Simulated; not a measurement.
The following input was run with an electronic-structure code.

```yaml
crystal:
  lattice:
    - [17.8, 0.0, 0.0]
    - [0.0, 18.1, 0.0]
    - [0.0, 0.0, 3.5150948848]
  atoms:
    - { symbol: Li, position: [0.3518920695, 0.354346897, 0.5] }
    - { symbol: Li, position: [0.3518920695, 0.5485510343, 0.5] }
    - { symbol: Li, position: [0.5493693102, 0.354346897, 0.5] }
    - { symbol: Li, position: [0.5493693102, 0.5485510343, 0.5] }
    - { symbol: Li, position: [0.5493693102, 0.7427551716, 0.5] }
    - { symbol: Li, position: [0.7468465509, 0.5485510343, 0.5] }
    - { symbol: Pb, position: [0.2531534491, 0.4514489657, 0.0] }
    - { symbol: Pb, position: [0.4506306898, 0.2572448284, 0.0] }
    - { symbol: Pb, position: [0.4506306898, 0.4514489657, 0.0] }
    - { symbol: Pb, position: [0.4506306898, 0.645653103, 0.0] }
    - { symbol: Pb, position: [0.6481079305, 0.4514489657, 0.0] }
    - { symbol: Pb, position: [0.6481079305, 0.645653103, 0.0] }
basis:
  ecutwfc: 420
kpoints:
  mp_grid: { grid: [1, 1, 15] }
hamiltonian:
  xc: pbesol
scf:
  occupations: { method: gaussian, width: 0.05 }
output:
  forces: true
  stress: true
  eigenvalues: true
  populations: true
  write_density: true
  write_potential: true
  elf: true
  volumetric_format: npy
relax:
  adjacent_minimum: "off"
  f_tol: 0.02
  max_steps: 45
  cell: { fix: [a, b, alpha, beta, gamma], stress_tol: 0.03 }
```

Run as
```bash
dft run input.yaml --threads 4 --pin off --max-ram 9216MiB --backend cpu --events-out ev --progress --plain --runs-dir out
```

Method: DFT PBEsol, scalar-relativistic, plane waves, PAW.

Part of what the program printed, abridged (iterations and final results):

```
SCF iter   1: F=—  HF=-71746.842321 eV  |F-HF|=—  |Δ(HF+E_count)|=         —  Δρ=2.60e-3  dr2=1.82e0  ethr=1.77e-3  ⟨swp⟩=10.8  Hψ=2397  notcnv=0  defer=6
SCF iter   2: F=—  HF=-71746.764673 eV  |F-HF|=—  |Δ(HF+E_count)|=   7.76e-2  Δρ=1.80e-3  dr2=4.44e-1  ethr=1.77e-3  ⟨swp⟩=2.6  Hψ=635  notcnv=0  defer=43
SCF iter   3: F=—  HF=-71746.724990 eV  |F-HF|=—  |Δ(HF+E_count)|=   3.97e-2  Δρ=3.87e-4  dr2=6.72e-3  ethr=4.35e-4  ⟨swp⟩=2.0  Hψ=562  notcnv=0  defer=44
SCF iter   4: F=—  HF=-71746.725016 eV  |F-HF|=—  |Δ(HF+E_count)|=   2.58e-5  Δρ=1.65e-4  dr2=8.96e-4  ethr=6.59e-6  ⟨swp⟩=2.4  Hψ=752  notcnv=0  defer=44
SCF iter   5: F=—  HF=-71746.724988 eV  |F-HF|=—  |Δ(HF+E_count)|=   2.81e-5  Δρ=7.15e-5  dr2=1.23e-4  ethr=8.79e-7  ⟨swp⟩=2.4  Hψ=748  notcnv=0  defer=44
SCF iter   6: F=—  HF=-71746.724976 eV  |F-HF|=—  |Δ(HF+E_count)|=   1.21e-5  Δρ=2.43e-5  dr2=1.28e-5  ethr=1.20e-7  ⟨swp⟩=2.0  Hψ=763  notcnv=0  defer=44
SCF iter   7: F=—  HF=-71746.724866 eV  |F-HF|=—  |Δ(HF+E_count)|=   1.10e-4  Δρ=9.03e-6  dr2=1.72e-6  ethr=1.25e-8  ⟨swp⟩=2.2  Hψ=822  notcnv=0  defer=44
SCF iter   8: F=—  HF=-71746.724866 eV  |F-HF|=—  |Δ(HF+E_count)|=   3.68e-7  Δρ=4.38e-6  dr2=3.79e-7  ethr=1.69e-9  ⟨swp⟩=2.0  Hψ=822  notcnv=0  defer=44
SCF iter   9: F=-71746.724866 eV  HF=-71746.724866 eV  |F-HF|=2.05e-8  |Δ(HF+E_count)|=   2.97e-8  Δρ=1.17e-6  dr2=2.65e-8  ethr=9.80e-11  ⟨swp⟩=23.1  Hψ=4511  notcnv=0
SCF 1 converged in 9 iterations: F = -71746.724866 eV  dr2 = 2.65e-8
relax step   1: F+E_penalty+E_count = -71746.72486625 eV  Δ(F+E_penalty+E_count) = +0.000e0 eV  max|allowed force component| = 3.840e-1 eV/Å  Δτ_max = 0.0000 Å  P = -0.693 GPa  Ω = 1132.493 Å³  fix = [a, b, alpha, beta, gamma]  reactions: a -0.471, b -0.471 GPa; gamma +0.100 GPa/rad (9 SCF iters, dr2 threshold 1.00e-7 eV, accepted)
Crystal: 12 atoms, lattice volume = 1098.951 Å³
Basis set: ecut = 420 eV, 21541 PW (Γ), exchange–correlation on 240×250×48 points (8 copies of the dense FFT grid, shifted against one another)
Initial density: handed on by an earlier stage of this run
Initial wavefunctions: those handed on with the density
SCF iter   1: F=—  HF=-71747.246551 eV  |F-HF|=—  |Δ(HF+E_count)|=         —  Δρ=2.32e-3  dr2=1.51e-1  ethr=1.42e-4  ⟨swp⟩=4.1  Hψ=3015  notcnv=0
SCF iter   2: F=—  HF=-71747.238394 eV  |F-HF|=—  |Δ(HF+E_count)|=   8.16e-3  Δρ=8.16e-4  dr2=2.54e-2  ethr=1.42e-4  ⟨swp⟩=5.5  Hψ=1133  notcnv=0
SCF iter   3: F=—  HF=-71747.236516 eV  |F-HF|=—  |Δ(HF+E_count)|=   1.88e-3  Δρ=4.46e-4  dr2=6.24e-3  ethr=2.49e-5  ⟨swp⟩=2.5  Hψ=967  notcnv=0  defer=9
SCF iter   4: F=—  HF=-71747.235314 eV  |F-HF|=—  |Δ(HF+E_count)|=   1.20e-3  Δρ=9.01e-5  dr2=3.56e-4  ethr=6.11e-6  ⟨swp⟩=2.0  Hψ=867  notcnv=0  defer=10
SCF iter   5: F=—  HF=-71747.235212 eV  |F-HF|=—  |Δ(HF+E_count)|=   1.02e-4  Δρ=3.52e-5  dr2=3.00e-5  ethr=3.49e-7  ⟨swp⟩=2.4  Hψ=839  notcnv=0  defer=10
SCF iter   6: F=—  HF=-71747.235214 eV  |F-HF|=—  |Δ(HF+E_count)|=   1.67e-6  Δρ=1.16e-5  dr2=3.86e-6  ethr=2.94e-8  ⟨swp⟩=2.0  Hψ=844  notcnv=0  defer=10
SCF iter   7: F=-71747.235215 eV  HF=-71747.235214 eV  |F-HF|=1.63e-7  |Δ(HF+E_count)|=   2.56e-7  Δρ=3.01e-6  dr2=1.44e-7  ethr=1.18e-9  ⟨swp⟩=18.9  Hψ=4946  notcnv=0
SCF 2 converged in 7 iterations: F = -71747.235215 eV  dr2 = 1.44e-7
relax step   2: F+E_penalty+E_count = -71747.23521454 eV  Δ(F+E_penalty+E_count) = -5.103e-1 eV  max|allowed force component| = 1.805e-1 eV/Å  Δτ_max = 0.1931 Å  P = -0.191 GPa  Ω = 1098.951 Å³  energy of the carried Pulay correction = +7.144e-4 eV  fix = [a, b, alpha, beta, gamma]  reactions: a +0.016, b +0.017 GPa; gamma -0.034 GPa/rad (7 SCF iters, dr2 threshold 1.20e-6 eV, accepted)
Crystal: 12 atoms, lattice volume = 1073.229 Å³
Basis set: ecut = 420 eV, 21065 PW (Γ), exchange–correlation on 240×250×48 points (8 copies of the dense FFT grid, shifted against one another)
SCF iter   1: F=—  HF=-71747.418462 eV  |F-HF|=—  |Δ(HF+E_count)|=         —  Δρ=1.38e-3  dr2=3.37e-2  ethr=3.10e-5  ⟨swp⟩=3.1  Hψ=2976  notcnv=0
SCF iter   2: F=—  HF=-71747.417594 eV  |F-HF|=—  |Δ(HF+E_count)|=   8.68e-4  Δρ=8.66e-4  dr2=2.11e-2  ethr=3.10e-5  ⟨swp⟩=3.1  Hψ=1005  notcnv=0
SCF iter   3: F=—  HF=-71747.412662 eV  |F-HF|=—  |Δ(HF+E_count)|=   4.93e-3  Δρ=2.46e-4  dr2=1.47e-3  ethr=2.07e-5  ⟨swp⟩=2.0  Hψ=956  notcnv=0
SCF iter   4: F=—  HF=-71747.412470 eV  |F-HF|=—  |Δ(HF+E_count)|=   1.92e-4  Δρ=4.74e-5  dr2=7.46e-5  ethr=1.44e-6  ⟨swp⟩=2.0  Hψ=895  notcnv=0
SCF iter   5: F=—  HF=-71747.412382 eV  |F-HF|=—  |Δ(HF+E_count)|=   8.83e-5  Δρ=1.85e-5  dr2=6.01e-6  ethr=7.32e-8  ⟨swp⟩=2.9  Hψ=913  notcnv=0
SCF iter   6: F=-71747.412382 eV  HF=-71747.412383 eV  |F-HF|=3.22e-7  |Δ(HF+E_count)|=   9.46e-7  Δρ=5.51e-6  dr2=9.08e-7  ethr=1.18e-9  ⟨swp⟩=19.2  Hψ=5123  notcnv=0
SCF 3 converged in 6 iterations: F = -71747.412382 eV  dr2 = 9.08e-7
  Residual-converged pass: ⟨swp⟩=1.0  Hψ=536  notcnv=0  max |occ|·‖R‖ = 7.0e-9 eV (tolerance 1.0e-8 eV) dr2=9.08e-7  dr2_onsite=2.37e-8  max |Δocc| = 2.1e-12
relax step   3: F+E_penalty+E_count = -71747.41238236 eV  Δ(F+E_penalty+E_count) = -1.772e-1 eV  max|allowed force component| = 1.333e-1 eV/Å  Δτ_max = 0.1927 Å  P = -0.018 GPa  Ω = 1073.229 Å³  energy of the carried Pulay correction = +1.287e-3 eV  fix = [a, b, alpha, beta, gamma]  reactions: a +0.070, b +0.071 GPa; gamma -0.055 GPa/rad (6 SCF iters, dr2 threshold 1.20e-6 eV, accepted)
Crystal: 12 atoms, lattice volume = 1059.069 Å³
Basis set: ecut = 420 eV, 20793 PW (Γ), exchange–correlation on 240×250×48 points (8 copies of the dense FFT grid, shifted against one another)
SCF iter   1: F=—  HF=-71747.475043 eV  |F-HF|=—  |Δ(HF+E_count)|=         —  Δρ=1.57e-3  dr2=3.30e-2  ethr=3.19e-5  ⟨swp⟩=3.1  Hψ=3018  notcnv=0  defer=1
SCF iter   2: F=—  HF=-71747.477742 eV  |F-HF|=—  |Δ(HF+E_count)|=   2.70e-3  Δρ=8.89e-4  dr2=2.33e-2  ethr=3.19e-5  ⟨swp⟩=3.0  Hψ=999  notcnv=0
SCF iter   3: F=—  HF=-71747.472689 eV  |F-HF|=—  |Δ(HF+E_count)|=   5.05e-3  Δρ=2.57e-4  dr2=2.11e-3  ethr=2.28e-5  ⟨swp⟩=2.2  Hψ=959  notcnv=0
SCF iter   4: F=—  HF=-71747.472493 eV  |F-HF|=—  |Δ(HF+E_count)|=   1.96e-4  Δρ=6.63e-5  dr2=1.06e-4  ethr=2.07e-6  ⟨swp⟩=2.0  Hψ=862  notcnv=0
SCF iter   5: F=—  HF=-71747.472419 eV  |F-HF|=—  |Δ(HF+E_count)|=   7.38e-5  Δρ=2.11e-5  dr2=1.70e-5  ethr=1.04e-7  ⟨swp⟩=2.0  Hψ=864  notcnv=0
SCF iter   6: F=—  HF=-71747.472421 eV  |F-HF|=—  |Δ(HF+E_count)|=   1.97e-6  Δρ=6.77e-6  dr2=1.41e-6  ethr=1.67e-8  ⟨swp⟩=2.0  Hψ=864  notcnv=0
SCF iter   7: F=-71747.472421 eV  HF=-71747.472421 eV  |F-HF|=5.48e-8  |Δ(HF+E_count)|=   2.12e-7  Δρ=2.09e-6  dr2=9.28e-8  ethr=1.09e-9  ⟨swp⟩=18.4  Hψ=4790  notcnv=0
SCF 4 converged in 7 iterations: F = -71747.472421 eV  dr2 = 9.28e-8
relax step   4: F+E_penalty+E_count = -71747.47242141 eV  Δ(F+E_penalty+E_count) = -6.004e-2 eV  max|allowed force component| = 1.123e-1 eV/Å  Δτ_max = 0.1951 Å  P = +0.073 GPa  Ω = 1059.069 Å³  energy of the carried Pulay correction = +1.613e-3 eV  fix = [a, b, alpha, beta, gamma]  reactions: a +0.081, b +0.082 GPa; gamma -0.079 GPa/rad (7 SCF iters, dr2 threshold 1.11e-6 eV, accepted)
Crystal: 12 atoms, lattice volume = 1057.590 Å³
Basis set: ecut = 420 eV, 20761 PW (Γ), exchange–correlation on 240×250×48 points (8 copies of the dense FFT grid, shifted against one another)
SCF iter   1: F=—  HF=-71747.489092 eV  |F-HF|=—  |Δ(HF+E_count)|=         —  Δρ=1.14e-3  dr2=4.55e-2  ethr=4.63e-5  ⟨swp⟩=3.0  Hψ=2264  notcnv=0
SCF iter   2: F=—  HF=-71747.487288 eV  |F-HF|=—  |Δ(HF+E_count)|=   1.80e-3  Δρ=5.13e-4  dr2=2.32e-2  ethr=4.46e-5  ⟨swp⟩=3.9  Hψ=903  notcnv=0
SCF iter   3: F=—  HF=-71747.483904 eV  |F-HF|=—  |Δ(HF+E_count)|=   3.38e-3  Δρ=1.66e-4  dr2=1.16e-3  ethr=2.27e-5  ⟨swp⟩=2.5  Hψ=884  notcnv=0
SCF iter   4: F=—  HF=-71747.483786 eV  |F-HF|=—  |Δ(HF+E_count)|=   1.17e-4  Δρ=5.33e-5  dr2=8.12e-5  ethr=1.14e-6  ⟨swp⟩=2.0  Hψ=900  notcnv=0
SCF iter   5: F=—  HF=-71747.483697 eV  |F-HF|=—  |Δ(HF+E_count)|=   8.90e-5  Δρ=1.47e-5  dr2=5.60e-6  ethr=7.96e-8  ⟨swp⟩=2.0  Hψ=822  notcnv=0
SCF iter   6: F=—  HF=-71747.483700 eV  |F-HF|=—  |Δ(HF+E_count)|=   2.87e-6  Δρ=6.50e-6  dr2=8.45e-7  ethr=7.72e-10  ⟨swp⟩=19.5  Hψ=5061  notcnv=0
SCF iter   7: F=-71747.483700 eV  HF=-71747.483700 eV  |F-HF|=3.07e-8  |Δ(HF+E_count)|=   1.14e-7  Δρ=1.72e-6  dr2=6.22e-8  ethr=7.72e-10  ⟨swp⟩=12.9  Hψ=4038  notcnv=0
SCF 5 converged in 7 iterations: F = -71747.483700 eV  dr2 = 6.22e-8
relax step   5: F+E_penalty+E_count = -71747.48370044 eV  Δ(F+E_penalty+E_count) = -1.128e-2 eV  max|allowed force component| = 8.440e-2 eV/Å  Δτ_max = 0.1002 Å  P = -0.028 GPa  Ω = 1057.590 Å³  energy of the carried Pulay correction = +1.647e-3 eV  fix = [a, b, alpha, beta, gamma]  reactions: a -0.068, b -0.067 GPa; gamma -0.035 GPa/rad (7 SCF iters, dr2 threshold 7.88e-7 eV, accepted)
Crystal: 12 atoms, lattice volume = 1060.510 Å³
Basis set: ecut = 420 eV, 20833 PW (Γ), exchange–correlation on 240×250×48 points (8 copies of the dense FFT grid, shifted against one another)
SCF iter   1: F=—  HF=-71747.488522 eV  |F-HF|=—  |Δ(HF+E_count)|=         —  Δρ=3.48e-4  dr2=4.16e-3  ethr=3.91e-6  ⟨swp⟩=3.1  Hψ=2425  notcnv=0
SCF iter   2: F=—  HF=-71747.488057 eV  |F-HF|=—  |Δ(HF+E_count)|=   4.64e-4  Δρ=1.34e-4  dr2=9.57e-4  ethr=3.91e-6  ⟨swp⟩=2.0  Hψ=876  notcnv=0
SCF iter   3: F=—  HF=-71747.487974 eV  |F-HF|=—  |Δ(HF+E_count)|=   8.38e-5  Δρ=8.39e-5  dr2=3.21e-4  ethr=9.38e-7  ⟨swp⟩=2.0  Hψ=901  notcnv=0
SCF iter   4: F=—  HF=-71747.487808 eV  |F-HF|=—  |Δ(HF+E_count)|=   1.65e-4  Δρ=2.27e-5  dr2=2.51e-5  ethr=3.15e-7  ⟨swp⟩=2.0  Hψ=805  notcnv=0
SCF iter   5: F=—  HF=-71747.487806 eV  |F-HF|=—  |Δ(HF+E_count)|=   2.66e-6  Δρ=7.61e-6  dr2=1.87e-6  ethr=2.46e-8  ⟨swp⟩=2.0  Hψ=856  notcnv=0
SCF iter   6: F=-71747.487805 eV  HF=-71747.487805 eV  |F-HF|=3.52e-9  |Δ(HF+E_count)|=   9.69e-8  Δρ=2.08e-6  dr2=9.62e-8  ethr=4.36e-10  ⟨swp⟩=18.8  Hψ=4851  notcnv=0
SCF 6 converged in 6 iterations: F = -71747.487805 eV  dr2 = 9.62e-8
relax step   6: F+E_penalty+E_count = -71747.48780542 eV  Δ(F+E_penalty+E_count) = -4.105e-3 eV  max|allowed force component| = 8.035e-3 eV/Å  Δτ_max = 0.0311 Å  P = -0.013 GPa  Ω = 1060.510 Å³  energy of the carried Pulay correction = +1.579e-3 eV  fix = [a, b, alpha, beta, gamma]  reactions: a -0.007, b -0.006 GPa; gamma +0.002 GPa/rad (6 SCF iters, dr2 threshold 4.45e-7 eV, accepted)
Initial wavefunctions: pseudopotential atomic-orbital guess (no wavefunctions were taken with the density)
SCF iter   1: F=—  HF=-71747.486595 eV  |F-HF|=—  |Δ(HF+E_count)|=         —  Δρ=3.67e-5  dr2=2.57e-6  ethr=2.39e-7  ⟨swp⟩=4.8  Hψ=4298  notcnv=0
SCF iter   2: F=—  HF=-71747.486492 eV  |F-HF|=—  |Δ(HF+E_count)|=   1.03e-4  Δρ=7.94e-6  dr2=5.14e-7  ethr=2.51e-9  ⟨swp⟩=2.1  Hψ=936  notcnv=0
SCF iter   3: F=—  HF=-71747.486492 eV  |F-HF|=—  |Δ(HF+E_count)|=   1.78e-7  Δρ=2.55e-6  dr2=7.59e-8  ethr=5.04e-10  ⟨swp⟩=2.0  Hψ=864  notcnv=0
SCF iter   4: F=—  HF=-71747.486492 eV  |F-HF|=—  |Δ(HF+E_count)|=   2.03e-8  Δρ=4.91e-7  dr2=3.78e-9  ethr=7.44e-11  ⟨swp⟩=2.0  Hψ=863  notcnv=0
SCF iter   5: F=—  HF=-71747.486492 eV  |F-HF|=—  |Δ(HF+E_count)|=  1.75e-10  Δρ=1.81e-7  dr2=1.40e-9  ethr=3.71e-12  ⟨swp⟩=2.0  Hψ=864  notcnv=0
SCF iter   6: F=—  HF=-71747.486492 eV  |F-HF|=—  |Δ(HF+E_count)|=  4.37e-11  Δρ=5.62e-8  dr2=8.82e-11  ethr=1.38e-12  ⟨swp⟩=2.0  Hψ=845  notcnv=0
SCF iter   7: F=-71747.486492 eV  HF=-71747.486492 eV  |F-HF|=5.82e-11  |Δ(HF+E_count)|=  4.37e-11  Δρ=3.09e-8  dr2=3.15e-11  ethr=1.00e-12  ⟨swp⟩=12.2  Hψ=2900  notcnv=0
SCF 7 converged in 7 iterations: F = -71747.486492 eV  dr2 = 3.15e-11
WARN: The output density's exchange-correlation potential varies sharply where the density is thin. Do not read a vacuum level from v_tot or v_xc, or from such a field of the output density. On a cell that repeats whose density bears no net charge and no dipole along the vacuum's axis use v_es (v_loc + v_h of the components); under efield.dipole_correction with no amplitude use v_es + v_field, which holds any external_charges[].barrier, or the levels of the report's work_function block, which leave it out; under a non-zero efield.amplitude the vacuum is tilted and has no level; on a cell that repeats and bears such a dipole with no correction it is tilted too, and efield.dipole_correction wi ...
SCF converged after 7 iterations
Free energy (F): -71747.486492 eV
Harris-Foulkes:  -71747.486492 eV  (|F-HF|=5.82e-11)
Internal energy: -71747.482721 eV  (E = F + TS)
E sigma→0 (E₀):  -71747.484607 eV
Entropy (-TS):   -0.003771 eV (-0.314 meV/atom)
Fermi energy:    -0.451656 eV
--- Per-component energies (eV) ---
  E_band       = -1729.535644
  E_kinetic    = 1873.505619
  E_local      = -41545.873156  (includes V_loc(G=0)·N_el)
  E_nonlocal   = 1910.286878
  E_hartree    = 19503.781584
  E_xc         = -1372.653284
  E_vxc        = -873.246587  (∫ρ·V_xc dr)
  E_paw        = -61662.605334  (= ΣΔE_a)
  E_vpaw       = -2101.772502  (= ΣTr[D̂ρ^β])
  E_aug_tail   = 0.000365  (compensation charges beyond the density's cutoff)
  E_ewald      = 9545.701907
  E_core_change = 0.372700  (= ΣΔE_core)
  E_smearing   = -0.003771  (= −TS)
--- Forces (eV/Å), atoms counted from 1 ---
  atom   1  Li     0.00084371     0.00093182     0.00000000
  atom   2  Li    -0.00212183    -0.00327073     0.00000000
  atom   3  Li    -0.00337714    -0.00220295     0.00000000
  atom   4  Li     0.00718038     0.00717454     0.00000000
  atom   5  Li     0.00252732    -0.00247994     0.00000000
  atom   6  Li    -0.00250992     0.00239835     0.00000000
  atom   7  Pb    -0.00796999     0.00680433     0.00000000
  atom   8  Pb     0.00656830    -0.00805454     0.00000000
  atom   9  Pb     0.00571895     0.00565566     0.00000000
  atom  10  Pb    -0.00173905     0.00008827     0.00000000
  atom  11  Pb    -0.00006829    -0.00183509     0.00000000
  atom  12  Pb    -0.00505301    -0.00521013     0.00000000
--- Stress (GPa, compression-positive) ---
       -0.007530      -0.002244       0.000000
       -0.002244      -0.006268       0.000000
        0.000000       0.000000      -0.028434
  P = ⅓ Tr σ = -0.0141 GPa (-0.141 kbar)
--- Band table (eV; the first three rows and the last of 8) ---
  k-point 0: bands = ["-47.3357", "-47.3343", "-46.5462", "-46.5361", "-46.5358", "-46.2053", "-17.4630", "-17.4359", "-17.3910", "-17.3577", "-17.3284", "-17.2771", "-17.2491", "-17.2016", "-17.1742", "-17.1615", "-17.1598", "-17.1539", "-17.1433", "-17.1270", "-17.0741", "-17.0739", "-17.0737", "-17.0560", "-17.0483", "-17.0457", "-17.0323", "-17.0187", "-17.0001", "-16.9955", "-16.9312", "-16.9073", "-16.8932", "-16.8768", "-16.8765", "-16.8618", "-10.9218", "-10.6788", "-9.8751", "-9.5191", "-8.9919", "-8.5340", "-3.6802", "-3.4756", "-3.0096", "-2.8433", "-1.9583", "-1.8176", "-1.7264", "-1.4651", "-0.1364", "-0.0254", "0.7583", "0.8339", "1.1917", "1.5152", "1.7334", "2.5839", "2.6601" ...
  k-point 1: bands = ["-47.3356", "-47.3342", "-46.5461", "-46.5359", "-46.5357", "-46.2052", "-17.4466", "-17.4216", "-17.3747", "-17.3386", "-17.3220", "-17.2714", "-17.2472", "-17.1864", "-17.1734", "-17.1698", "-17.1573", "-17.1488", "-17.1347", "-17.1306", "-17.0814", "-17.0812", "-17.0732", "-17.0629", "-17.0564", "-17.0538", "-17.0391", "-17.0175", "-16.9992", "-16.9929", "-16.9304", "-16.9139", "-16.8997", "-16.8840", "-16.8837", "-16.8608", "-10.8651", "-10.6212", "-9.8181", "-9.4618", "-8.9349", "-8.4776", "-3.6267", "-3.4196", "-2.9466", "-2.7815", "-1.8967", "-1.7504", "-1.6667", "-1.3977", "-0.0756", "0.0341", "0.8218", "0.8887", "1.2555", "1.5803", "1.7874", "2.6329", "2.7079", ...
  k-point 2: bands = ["-47.3353", "-47.3338", "-46.5458", "-46.5356", "-46.5353", "-46.2049", "-17.4019", "-17.3863", "-17.3299", "-17.3069", "-17.2860", "-17.2509", "-17.2407", "-17.1930", "-17.1710", "-17.1638", "-17.1593", "-17.1458", "-17.1138", "-17.1025", "-17.1021", "-17.0940", "-17.0819", "-17.0766", "-17.0765", "-17.0706", "-17.0582", "-17.0145", "-16.9967", "-16.9851", "-16.9327", "-16.9276", "-16.9179", "-16.9043", "-16.9037", "-16.8580", "-10.6951", "-10.4485", "-9.6474", "-9.2900", "-8.7637", "-8.3081", "-3.4704", "-3.2554", "-2.7616", "-2.6001", "-1.7152", "-1.5516", "-1.4907", "-1.1983", "0.1053", "0.2092", "1.0100", "1.0468", "1.4430", "1.7310", "1.7733", "1.9434", "2.1632",  ...
  k-point 7: bands = ["-47.3330", "-47.3315", "-46.5435", "-46.5333", "-46.5330", "-46.2024", "-17.3505", "-17.3052", "-17.3046", "-17.2555", "-17.2524", "-17.2434", "-17.2429", "-17.2303", "-17.2235", "-17.2066", "-17.1872", "-17.1841", "-17.1556", "-17.1519", "-17.0866", "-17.0615", "-17.0572", "-17.0396", "-17.0350", "-17.0348", "-17.0236", "-16.9886", "-16.9820", "-16.9268", "-16.9249", "-16.8840", "-16.8579", "-16.8472", "-16.7466", "-16.7440", "-8.7846", "-8.4919", "-7.6858", "-7.3265", "-6.7472", "-6.3265", "-4.0881", "-3.8357", "-3.1861", "-2.6756", "-2.4244", "-2.0616", "-1.8459", "-1.7249", "-0.9894", "-0.8604", "0.0846", "0.5690", "0.7418", "1.0171", "2.1374", "2.3820", "2.6607",  ...
--- Relaxed structure (6 steps of the walk, 6 accepted, 1 SCFs on fresh bases) ---
  F+E_penalty+E_count = -71747.48649229 eV   max|allowed force component| = 8.055e-3 eV/Å   (the final SCF, on the basis selected at the relaxed cell)
  cell:  # Å, volume = 1060.5102 Å³
    - [17.8, 1.51614872e-127, 0.0]
    - [1.54170179e-127, 18.1, -2.75590997e-127]
    - [0.0, -5.35209119e-128, 3.29167000]
  atoms:
    - { symbol: Li, position: [0.32956242, 0.33249557, 0.5] }
    - { symbol: Li, position: [0.36287022, 0.55558532, 0.5] }
    - { symbol: Li, position: [0.55644754, 0.36511771, 0.5] }
    - { symbol: Li, position: [0.53652137, 0.53590954, 0.5] }
    - { symbol: Li, position: [0.56333842, 0.73868139, 0.5] }
    - { symbol: Li, position: [0.74279776, 0.56213695, 0.5] }
    - { symbol: Pb, position: [0.26261498, 0.45584172, 0.0] }
    - { symbol: Pb, position: [0.45495701, 0.26659456, 0.0] }
    - { symbol: Pb, position: [0.43633977, 0.43744184, 0.0] }
    - { symbol: Pb, position: [0.45704375, 0.65954706, 0.0] }
    - { symbol: Pb, position: [0.66219939, 0.45767486, 0.0] }
    - { symbol: Pb, position: [0.63530729, 0.63297342, 0.0] }
--- Löwdin populations: 12 sites ---
  site symbol q [e]
     0     Li      2.3553
     1     Li      2.3410
     2     Li      2.3409
     3     Li      2.3475
     4     Li      2.3070
     5     Li      2.3068
     6     Pb     14.4160
     7     Pb     14.4151
     8     Pb     14.6000
     9     Pb     14.5733
    10     Pb     14.5729
    11     Pb     14.7880
  spilling = 0.006236 (of n_electrons = 102.000000)
```

The relaxation met its thresholds.

The run took 56 s on 4 threads of AMD EPYC 9R45 96-Core Processor (Zen 5), on a shared host, peak memory 2 GiB.

Spin–orbit coupling is left out, which can shift energies with elements as heavy as these.